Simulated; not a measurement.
A relaxed cell of SiRu is given with its symmetry left out. It was relaxed at this level from a Materials Project cell.

All numbers below come from DFT PBE, scalar-relativistic, plane waves, PAW. Cutoff 420 eV, Γ-centred mesh, Gaussian smearing, no spin polarisation.

```
Si Ru
1.0
     4.73636    0.00000    0.00000
     0.00000    4.73636    0.00000
     0.00000    0.00000    4.73636
Si Ru
4 4
Direct
  0.16250 0.33750 0.66250
  0.33750 0.66250 0.16250
  0.66250 0.16250 0.33750
  0.83750 0.83750 0.83750
  0.87094 0.62906 0.37094
  0.62906 0.37094 0.87094
  0.37094 0.87094 0.62906
  0.12906 0.12906 0.12906
```

Formation energies are uncorrected and refer to the elements' standard structures at the same level.

(1) Find its symmetry and describe it.

(2) What is its formation energy per atom?

(3) Is it a metal?

Answers

(1) P2_13 (No. 198), the FeSi (B20) type. Conventional cell: a = 4.736 Å. Si is surrounded by 4 Ru at 2.39–2.43 Å, 3 Ru at 2.72 Å and 6 Si at 2.94 Å; Ru has 4 Si at 2.39–2.43 Å, 3 Si at 2.72 Å and 6 Ru at 2.90 Å.

(2) −0.633 eV/atom. It lies below the elements, which doesn't yet make it stable against other compounds or structures.

(3) No, the gap on the 8×8×8 mesh is 0.23 eV.

The last run used an 8×8×8 mesh for its 8-atom cell and Gaussian smearing of 0.01 eV. Kohn–Sham gaps at this level usually fall short of measured ones. Small gaps are read on the mesh alone, and bands can cross between its points. A later test with randomly moved atoms came back to the same energy, though modes that don't fit the test's cell weren't probed.

Wall times with 8 atoms in the input, where recorded: PBE single point, 2.5 s; PBE cell relaxation (2 runs), 11 to 26 s each. They ran on one thread of Intel Xeon Platinum 8488C (Sapphire Rapids). Launch command: `dft run input.yaml --threads 1 --pin off --max-ram 2560MiB --backend cpu --events-out ev --progress --plain --runs-dir out`. The times give a sense of scale, and aren't a controlled comparison. The hosts were shared with other jobs. The program was a development build.
